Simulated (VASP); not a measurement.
# Cu2O (Cuprite) (Pn-3m) in VASP: further runs

One crystal, Cu2O (Cuprite), is run at these levels: PBE; tasks: relaxation of cell and atoms, single point.

Program: VASP 6.6.1. These are calculated values, not measurements. Logs are shortened: lines on timing, memory, paths and dates and some standing lists are left out, and cuts for length are marked.

**Measured values to compare with.**

From “Importance of surface oxygen vacancies for ultrafast hot carrier relaxation and transport in Cu2O”, 2021, arxiv:2103.03167, for a bulk crystal of Cu2O: band gap 2.17 eV (direct).

How close the calculation comes is told below.

### Step 1. Starting point

Symmetry: Pn-3m, No. 224, cubic system. The conventional cell has a = 4.260 Å, b = 4.260 Å, c = 4.260 Å, α = 90.00°, β = 90.00°, γ = 90.00°. Cu (site symmetry -3m) is surrounded by 2 O at 1.84 Å. Around O (site symmetry -43m) lie 4 Cu at 1.84 Å.

### Step 2. Relaxation of cell and atoms, PBE

INCAR reads:

```
SYSTEM = Cu2O
PREC = Accurate ; ENCUT = 580
EDIFF = 1E-6 ; ISMEAR = -1
SIGMA = 0.05 ; LREAL = .FALSE.
LASPH = .TRUE. ; NELM = 100
ALGO = Fast ; ISIF = 3
LWAVE = .FALSE. ; LCHARG = .FALSE.
GGA = PE ; IBRION = 2
NSW = 40 ; EDIFFG = -0.005
```

KPOINTS reads:

```
regular mesh
0
G
  6 6 6
  0 0 0
```

POSCAR reads:

```
Cu2O
1.0
    4.2600000000      0.0000000000      0.0000000000
    0.0000000000      4.2600000000      0.0000000000
    0.0000000000      0.0000000000      4.2600000000
Cu O
4 2
Direct
    0.7500000000      0.2500000000      0.7500000000
    0.7500000000      0.7500000000      0.2500000000
    0.2500000000      0.7500000000      0.7500000000
    0.2500000000      0.2500000000      0.2500000000
    0.5000000000      0.5000000000      0.5000000000
    0.0000000000      0.0000000000      0.0000000000
```

Potentials or basis: VASP PAW PBE potentials, release 54 (Cu, O).

On the command line:

```
$ cat potpaw_PBE.54/Cu/POTCAR potpaw_PBE.54/O/POTCAR > POTCAR
$ mpirun -np 1 vasp_std > vasp.out
```

OUTCAR:

```text
SYSTEM = Cu2O
   PREC = Accurate
   ENCUT = 580
   EDIFF = 1E-6
   ISMEAR = -1
   LREAL = .FALSE.
   LASPH = .TRUE.
   NELM = 100
   ISIF = 3
   GGA = PE
   IBRION = 2
   NSW = 40
   EDIFFG = -0.005

 ion  position               nearest neighbor table
   1  0.750  0.250  0.750-   5 1.84   6 1.84
   2  0.750  0.750  0.250-   5 1.84   6 1.84
   3  0.250  0.750  0.750-   5 1.84   6 1.84
   4  0.250  0.250  0.250-   5 1.84   6 1.84
   5  0.500  0.500  0.500-   1 1.84   2 1.84   3 1.84   4 1.84
   6  0.000  0.000  0.000-   1 1.84   2 1.84   3 1.84   4 1.84

  LATTYP: Found a simple cubic cell.
 ALAT       =     4.2600000000

  Lattice vectors:

 A1 = (   4.2600000000,   0.0000000000,   0.0000000000)
 A2 = (   0.0000000000,   4.2600000000,   0.0000000000)
 A3 = (   0.0000000000,   0.0000000000,   4.2600000000)

Analysis of symmetry for initial positions (statically):
=====================================================================
 Subroutine PRICEL returns:
 Original cell was already a primitive cell.

 Routine SETGRP: Setting up the symmetry group for a
 simple cubic supercell.

 Subroutine GETGRP returns: Found 48 space group operations
 (whereof 24 operations were pure point group operations)
 out of a pool of 48 trial point group operations.

The static configuration has the point symmetry T_d .
 The point group associated with its full space group is O_h .

Analysis of symmetry for dynamics (positions and initial velocities):
=====================================================================
 Subroutine PRICEL returns:
 Original cell was already a primitive cell.

 Routine SETGRP: Setting up the symmetry group for a
 simple cubic supercell.

 Subroutine GETGRP returns: Found 48 space group operations
 (whereof 24 operations were pure point group operations)
 out of a pool of 48 trial point group operations.

The dynamic configuration has the point symmetry T_d .
 The point group associated with its full space group is O_h .

 Subroutine INISYM returns: Found 48 space group operations
 (whereof 24 operations are pure point group operations),
 and found     1 'primitive' translations

----------------------------------------------------------------------------------------

                                     Primitive cell

  volume of cell :      77.3088

  direct lattice vectors                    reciprocal lattice vectors
     4.260000000  0.000000000  0.000000000     0.234741784  0.000000000  0.000000000
     0.000000000  4.260000000  0.000000000     0.000000000  0.234741784  0.000000000
     0.000000000  0.000000000  4.260000000     0.000000000  0.000000000  0.234741784

  length of vectors
     4.260000000  4.260000000  4.260000000     0.234741784  0.234741784  0.234741784

  position of ions in fractional coordinates (direct lattice)
     0.750000000  0.250000000  0.750000000
     0.750000000  0.750000000  0.250000000
     0.250000000  0.750000000  0.750000000
     0.250000000  0.250000000  0.250000000
     0.500000000  0.500000000  0.500000000
     0.000000000  0.000000000  0.000000000

  ion indices of the primitive-cell ions
   primitive index   ion index
                 1           1
                 2           2
                 3           3
                 4           4
                 5           5
                 6           6

----------------------------------------------------------------------------------------

 KPOINTS: regular mesh

Automatic generation of k-mesh.
 Grid dimensions read from file:
 generate k-points for:    6    6    6

 Generating k-lattice:

  Cartesian coordinates                     Fractional coordinates (reciprocal lattice)
     0.039123631  0.000000000  0.000000000     0.166666667  0.000000000  0.000000000
     0.000000000  0.039123631  0.000000000     0.000000000  0.166666667  0.000000000
     0.000000000  0.000000000  0.039123631     0.000000000  0.000000000  0.166666667

  Length of vectors
     0.039123631  0.039123631  0.039123631

  Shift w.r.t. Gamma in fractional coordinates (k-lattice)
     0.000000000  0.000000000  0.000000000

 Subroutine IBZKPT returns following result:
 ===========================================

 Found     20 irreducible k-points:

 Following reciprocal coordinates:
            Coordinates               Weight
  0.000000  0.000000  0.000000      1.000000
  0.166667  0.000000  0.000000      6.000000
  0.333333  0.000000  0.000000      6.000000
  0.500000  0.000000  0.000000      3.000000
  0.166667  0.166667  0.000000     12.000000
  0.333333  0.166667  0.000000     24.000000
[... 12 lines left out ...]
  0.500000  0.500000  0.333333      6.000000
  0.500000  0.500000  0.500000      1.000000
   k-points           NKPTS =     20   k-points in BZ     NKDIM =     20   number of bands    NBANDS=     33
   number of dos      NEDOS =    301   number of ions     NIONS =      6
   total plane-waves  NPLWV =  46656
   dimension x,y,z NGX =    36 NGY =   36 NGZ =   36
   dimension x,y,z NGXF=    72 NGYF=   72 NGZF=   72
   ions per type =               4   2
   NGX,Y,Z   is equivalent  to a cutoff of  14.05, 14.05, 14.05 a.u.
   NGXF,Y,Z  is equivalent  to a cutoff of  28.10, 28.10, 28.10 a.u.
 SYSTEM =  Cu2O
   PREC   = accura    normal or accurate (medium, high low for compatibility)
   ISTART =      0    job   : 0-new  1-cont  2-samecut
   ICHARG =      2    charge: 1-file 2-atom 10-const
   ISPIN  =      1    spin polarized calculation?
   LNONCOLLINEAR =      F non collinear calculations
   LSORBIT =      F    spin-orbit coupling
   LASPH  =      T    aspherical Exc in radial PAW
   ENCUT  =  580.0 eV  42.63 Ry    6.53 a.u.   8.37  8.37  8.37*2*pi/ulx,y,z
   NELM   =    100;   NELMIN=  2; NELMDL= -5     # of ELM steps
   EDIFF  = 0.1E-05   stopping-criterion for ELM
   LREAL  =      F    real-space projection
   EDIFFG = -.5E-02   stopping-criterion for IOM
   NSW    =     40    number of steps for IOM
   IBRION =      2    ionic relax: 0-MD 1-quasi-New 2-CG
   NFREE  =      1    steps in history (QN), initial steepest desc. (CG)
   ISIF   =      3    stress and relaxation
   ISYM   =      2    0-nonsym 1-usesym 2-fastsym
   POTIM  = 0.5000    time-step for ionic-motion
   TEBEG  =    0.0;   TEEND  =   0.0 temperature during run
   PSTRESS=    0.0 pullay stress
   NELECT =      56.0000    total number of electrons
   NUPDOWN=      -1.0000    fix difference up-down
   EMIN   =  10.00;   EMAX   =-10.00  energy-range for DOS
   EFERMI =   0.00;   METHOD = LEGACY
   ISMEAR =    -1;   SIGMA  =   0.05  broadening in eV -4-tet -1-fermi 0-gaus
   EFERMI_NEDOS =   21; number of points for ismear=-14 and -15
   IALGO  =     68    algorithm
   IMIX   =      4    mixing-type and parameters
     AMIX     =   0.40;   BMIX     =  1.00
     AMIX_MAG =   1.60;   BMIX_MAG =  1.00
  volume/ion in A,a.u.               =      12.88        86.95
  Fermi-wavevector in a.u.,A,eV,Ry     =   1.470261  2.778391 29.411289  2.161669
  Thomas-Fermi vector in A             =   2.585540
   LORBIT       =      0    0 simple, 1 ext, 2 COOP (PROOUT), +10 PAW based schemes
   GGA     = PE    functional components
   LHFCALC =     F    Hartree Fock is set to
   AEXX    =    0.0000 exact exchange contribution
   IVDW    =     0    specifies the selected vdW correction
   LEPSILON=     F    determine dielectric tensor
   LRPA    =     F    only Hartree local field effects (RPA)
 conjugate gradient relaxation of ions
 non-spin polarized calculation
 RMM-DIIS sequential band-by-band and
  energy-cutoff  :      580.00
  volume of cell :       77.31
 maximum number of plane-waves:      2470
 NGX is ok and might be reduce to    36
   NGX = 17   NGY = 17   NGZ = 17

--------------------------------------- Ionic step        1  -------------------------------------------

 number of electron      55.9999977 magnetization

 Free energy of the ion-electron system (eV)
  ---------------------------------------------------
  ext. energy  EPLUGINS =         0.00000000
  ---------------------------------------------------
  free energy    TOTEN  =       -27.25720833 eV

  energy without entropy =      -27.25712679  energy(sigma->0) =      -27.25716756

 E-fermi :   5.0923     XC(G=0): -11.0457

 val. band max:        4.7744629189   @ k =   0.0000   0.0000   0.0000
 cond. band min:       5.3132046323   @ k =   0.0000   0.0000   0.0000
 fundamental gap:      0.5387417135
 Fermi energy:         5.0922790888

 k-point     1 :       0.0000    0.0000    0.0000
  band No.  band energies     occupation
      1     -15.3859      2.00000
      2     -14.6479      2.00000
      3      -2.4733      2.00000
      4      -2.4733      2.00000
      5      -2.4733      2.00000
      6      -0.0896      2.00000
[... 971 lines left out ...]
 POSITION                                       TOTAL-FORCE (eV/Angst)
 -----------------------------------------------------------------------------------
      3.23021      1.07674      3.23021        -0.000000     -0.000000      0.000000
      3.23021      3.23021      1.07674         0.000000     -0.000000     -0.000000
      1.07674      3.23021      3.23021         0.000000      0.000000     -0.000000
      1.07674      1.07674      1.07674         0.000000      0.000000      0.000000
      2.15347      2.15347      2.15347        -0.000000      0.000000      0.000000
      0.00000      0.00000      4.30695        -0.000000      0.000000      0.000000
 -----------------------------------------------------------------------------------
    total drift:                                0.000000      0.000000      0.000000

  FREE ENERGIE OF THE ION-ELECTRON SYSTEM (eV)
  ---------------------------------------------------
  free  energy   TOTEN  =       -27.2894804234 eV

  energy  without entropy=      -27.2893270966  energy(sigma->0) =      -27.28940376

--------------------------------------- Ionic step        8  -------------------------------------------

 number of electron      55.9999965 magnetization

 Free energy of the ion-electron system (eV)
  ---------------------------------------------------
  ext. energy  EPLUGINS =         0.00000000
  ---------------------------------------------------
  free energy    TOTEN  =       -27.28949495 eV

  energy without entropy =      -27.28934040  energy(sigma->0) =      -27.28941768

 E-fermi :   4.6895     XC(G=0): -10.8668

 val. band max:        4.4061133215   @ k =   0.0000   0.0000   0.0000
 cond. band min:       4.8726238198   @ k =   0.0000   0.0000   0.0000
 fundamental gap:      0.4665104983
 Fermi energy:         4.6894798926

 k-point     1 :       0.0000    0.0000    0.0000
  band No.  band energies     occupation
      1     -15.4824      2.00000
      2     -14.8065      2.00000
      3      -2.5584      2.00000
      4      -2.5584      2.00000
      5      -2.5584      2.00000
      6      -0.2510      2.00000
[... 731 lines left out ...]
 POSITION                                       TOTAL-FORCE (eV/Angst)
 -----------------------------------------------------------------------------------
      3.23065      1.07688      3.23065         0.000000      0.000000     -0.000000
      3.23065      3.23065      1.07688        -0.000000     -0.000000     -0.000000
      1.07688      3.23065      3.23065        -0.000000     -0.000000      0.000000
      1.07688      1.07688      1.07688         0.000000     -0.000000      0.000000
      2.15377      2.15377      2.15377         0.000000     -0.000000      0.000000
     -0.00000      4.30754      0.00000         0.000000     -0.000000      0.000000
 -----------------------------------------------------------------------------------
    total drift:                                0.000000      0.000000      0.000000

  FREE ENERGIE OF THE ION-ELECTRON SYSTEM (eV)
  ---------------------------------------------------
  free  energy   TOTEN  =       -27.2894949550 eV

  energy  without entropy=      -27.2893404005  energy(sigma->0) =      -27.28941768

 reached required accuracy - stopping structural energy minimisation
```

It took 2.9 min on 1 thread of Intel Xeon Platinum 8559C (Emerald Rapids), shared host; peak memory 0.22 GiB.

Results:

| Property | Result |
| --- | --- |
| Free energy | -27.2895 eV |
| Relaxed volume | 13.32 Å³/atom |
| Relaxed cell | a = 4.308 Å, b = 4.308 Å, c = 4.308 Å, α = 90.00°, β = 90.00°, γ = 90.00° |
| Space group after relaxing (to 0.05 Å) | Pn-3m (No. 224) |
| Energy gained by relaxing | 5.4 meV/atom |
| Ionic steps | 8 |
| Pressure after relaxing | 0.0 GPa |
| Band gap on the k mesh | 0.47 eV, direct |

The path:
| step | energy change (eV) | largest force (eV/Å) | pressure (GPa) | volume (Å³) |
| --- | --- | --- | --- | --- |
| 1 | 0.0000 | 0.0000 | 4.05 | 77.31 |
| 2 | -0.0277 | 0.0000 | -1.45 | 81.01 |
| 3 | -0.0323 | 0.0000 | 0.06 | 79.95 |
| 4 | -0.0323 | 0.0000 | -0.18 | 80.00 |
| 5 | -0.0322 | 0.0000 | 0.18 | 79.84 |
| 6 | -0.0323 | 0.0000 | -0.22 | 79.95 |
| 7 | -0.0323 | 0.0000 | 0.25 | 79.89 |
| 8 | -0.0323 | 0.0000 | 0.00 | 79.93 |

Final structure:
```cif
data_structure
_symmetry_space_group_name_H-M 'P 1'
_symmetry_Int_Tables_number 1
_cell_length_a 4.3075
_cell_length_b 4.3075
_cell_length_c 4.3075
_cell_angle_alpha 90.000
_cell_angle_beta 90.000
_cell_angle_gamma 90.000
_cell_volume 79.93
loop_
_atom_site_label
_atom_site_type_symbol
_atom_site_fract_x
_atom_site_fract_y
_atom_site_fract_z
_atom_site_occupancy
Cu1 Cu 0.75000 0.25000 0.75000 1
Cu2 Cu 0.75000 0.75000 0.25000 1
Cu3 Cu 0.25000 0.75000 0.75000 1
Cu4 Cu 0.25000 0.25000 0.25000 1
O1 O 0.50000 0.50000 0.50000 1
O2 O 0.00000 0.00000 0.00000 1
```

### Step 3. Single point, PBE (supercell [3, 3, 2], atoms moved at random, drawn with an rms of 0.05 Å)

INCAR reads:

```
  PREC = Accurate
  ENCUT = 520
  EDIFF = 1E-5
  ISMEAR = 0
  SIGMA = 0.05
  LREAL = Auto
  LASPH = T
  NELM = 100
  ALGO = Fast
  ISIF = 2
  LWAVE = F
  LCHARG = F
  GGA = PE
  NSIM = 8
```

KPOINTS reads:

```
Automatic mesh
0
Gamma
  2 2 2
```

POSCAR reads:

```
Cu2O
1.0
   12.7800000000      0.0000000000      0.0000000000
    0.0000000000     12.7800000000      0.0000000000
    0.0000000000      0.0000000000      8.5200000000
Cu O
72 36
Direct
    0.2508110000      0.0852620000      0.3761640000
    0.2469410000      0.0854590000      0.8765720000
    0.2487400000      0.4180310000      0.3762840000
    0.2506900000      0.4167330000      0.8769250000
    0.2482710000      0.7496180000      0.3733020000
    0.2514060000      0.7500930000      0.8739700000
[... 100 lines left out ...]
    0.6627520000      0.6699350000     -0.0002850000
    0.6651600000      0.6645340000      0.4986460000
```

Potentials or basis: VASP PAW PBE potentials, release 64 (Cu, O).

On the command line:

```
$ cat potpaw_PBE.64/Cu/POTCAR potpaw_PBE.64/O/POTCAR > POTCAR
$ mpirun -np 1 vasp_std > vasp.out
```

Run time: 7.1 min. Hardware: 1 × NVIDIA H100 80GB with 1 thread of AMD EPYC 7R13 (Zen 3), shared host; peak memory 5.6 GiB.

Results (log left out):

- Free energy: -489.3437 eV
- Pressure: 4.4 GPa
- Largest force: 2.246 eV/Å
- Band gap on the k mesh: 0.53 eV

Forces in eV/Å, atoms in the order of the input:
```
Cu   0.226 -0.208  0.195
Cu   0.432 -0.464  0.372
Cu  -0.060  0.093 -0.110
Cu  -0.213  0.156 -0.235
Cu   0.157 -0.153  0.122
Cu  -0.368  0.352 -0.384
Cu   0.315 -0.231  0.254
Cu   0.365 -0.431  0.294
Cu   0.547 -0.349  0.416
Cu  -0.316  0.358 -0.325
Cu  -1.062  0.983 -0.912
Cu  -1.070  0.986 -1.042
Cu   0.415 -0.257  0.263
Cu  -0.643  0.715 -0.620
Cu  -0.277  0.341 -0.372
Cu   0.177 -0.213  0.162
Cu   0.089 -0.208  0.146
Cu   0.075 -0.107  0.007
Cu   0.314  0.388 -0.400
Cu   0.408  0.487 -0.382
Cu  -0.362 -0.376  0.364
Cu  -0.152 -0.194  0.194
Cu  -0.969 -0.962  0.962
Cu  -0.102 -0.241  0.134
Cu   0.257  0.171 -0.279
Cu  -0.616 -0.588  0.658
Cu   0.209  0.294 -0.273
Cu  -0.043  0.062  0.041
Cu  -0.532 -0.448  0.490
Cu  -0.029 -0.130  0.052
Cu  -0.136 -0.147  0.094
Cu  -0.530 -0.666  0.650
Cu  -0.065 -0.062  0.065
Cu   0.377  0.449 -0.489
Cu   0.221  0.152 -0.341
Cu   0.417  0.370 -0.299
Cu  -0.647  0.625  0.621
Cu   0.444 -0.426 -0.488
Cu  -0.009  0.040  0.061
Cu  -0.212  0.229  0.096
Cu  -1.216  1.341  1.261
Cu   0.685 -0.852 -0.687
Cu   0.325 -0.273 -0.267
Cu   0.543 -0.486 -0.612
Cu   0.060 -0.036 -0.075
Cu  -0.511  0.518  0.512
Cu  -0.794  0.862  0.874
Cu  -0.384  0.295  0.292
Cu  -0.093  0.078  0.110
Cu  -0.231  0.132  0.246
Cu  -0.329  0.291  0.320
Cu   0.410 -0.401 -0.500
Cu  -0.022  0.024  0.223
Cu   0.329 -0.340 -0.331
Cu  -0.492 -0.492 -0.592
Cu  -0.487 -0.650 -0.572
Cu  -0.008 -0.035 -0.084
Cu  -0.080 -0.085 -0.123
Cu   0.119  0.017  0.053
Cu  -0.386 -0.503 -0.535
Cu  -0.337 -0.278 -0.301
Cu  -0.729 -0.681 -0.618
Cu   0.555  0.507  0.576
Cu  -0.045  0.023 -0.112
Cu   0.065  0.306  0.157
Cu   0.035 -0.064 -0.029
Cu  -0.077 -0.084 -0.129
Cu  -0.322 -0.258 -0.284
Cu   0.206  0.169  0.178
Cu  -0.720 -0.616 -0.615
Cu  -0.141 -0.077 -0.086
Cu   0.233  0.183  0.265
O    0.467 -0.330  0.046
O   -0.120  0.796 -0.038
O    0.165  0.107 -0.053
O    0.434  0.381 -0.118
O    1.405 -0.475 -1.686
O    0.151  0.658  1.018
O   -0.486 -0.124  0.747
O    0.183  1.111  0.699
O   -0.662 -0.171 -0.239
O    0.958 -0.838  0.177
O    1.431 -0.939 -0.512
O    0.259 -0.255  0.034
O    0.404  0.390 -0.271
O    0.937  0.676 -0.191
O    0.055 -0.358 -0.169
O   -0.472  1.032  0.840
O   -0.049  0.463 -0.097
O   -0.437 -0.247 -0.057
O    0.301 -0.225  1.644
O   -0.327  0.057 -0.002
O   -0.559  0.274  0.757
O    0.504 -0.401 -0.301
O   -0.033 -0.065 -0.203
O   -0.189 -0.201  0.545
O    1.049  0.494 -0.400
O    0.298  0.277 -0.571
O   -0.423 -0.557  0.451
O   -0.489 -0.682  0.350
O    0.409 -0.079 -0.125
O    0.048  0.062  0.069
O   -0.410  0.624 -0.139
O   -0.261  0.197 -0.698
O    0.167  0.079 -0.233
O    0.445  1.002 -0.536
O    0.831 -1.087  0.872
O    0.820 -0.572  0.110
```

Stress tensor (GPa, compression positive):
```
 4.37 -0.13  0.32
-0.13  4.41  0.27
 0.32  0.27  4.40
```

Levels at points of the mesh, in eV from the valence-band top:
| k point | band 500 | band 501 | band 502 | band 503 | band 504 | band 505 | band 506 | band 507 | band 508 | band 509 |
| --- | --- | --- | --- | --- | --- | --- | --- | --- | --- | --- |
| (0.00, 0.00, 0.00) | -0.23 | -0.22 | 0.00 | 0.00 | 0.00 | 0.53 | 1.25 | 1.25 | 1.39 | 1.43 |
| (0.50, 0.00, 0.00) | -0.29 | -0.08 | -0.07 | -0.06 | -0.06 | 0.76 | 0.78 | 1.54 | 1.56 | 1.57 |
| (0.00, 0.50, 0.00) | -0.29 | -0.08 | -0.08 | -0.06 | -0.05 | 0.76 | 0.78 | 1.54 | 1.56 | 1.58 |
| (0.50, 0.50, 0.00) | -0.39 | -0.15 | -0.14 | -0.13 | -0.11 | 0.96 | 0.98 | 1.00 | 1.02 | 1.60 |
| (0.00, 0.00, 0.50) | -0.33 | -0.16 | -0.15 | -0.14 | -0.13 | 1.04 | 1.07 | 1.66 | 1.67 | 1.68 |
| (0.50, 0.00, 0.50) | -0.42 | -0.22 | -0.21 | -0.20 | -0.19 | 1.22 | 1.24 | 1.25 | 1.28 | 1.85 |
| (0.00, 0.50, 0.50) | -0.42 | -0.23 | -0.21 | -0.20 | -0.18 | 1.22 | 1.24 | 1.25 | 1.28 | 1.83 |
| (0.50, 0.50, 0.50) | -0.31 | -0.29 | -0.28 | -0.27 | -0.26 | 1.40 | 1.41 | 1.42 | 1.43 | 1.46 |

Caveat: forces of over 1 eV/Å show positions far from the minimum, so gaps and moduli don't describe the material at rest. A k mesh can miss the band edges.

(Part 1 of 2 ends here.)
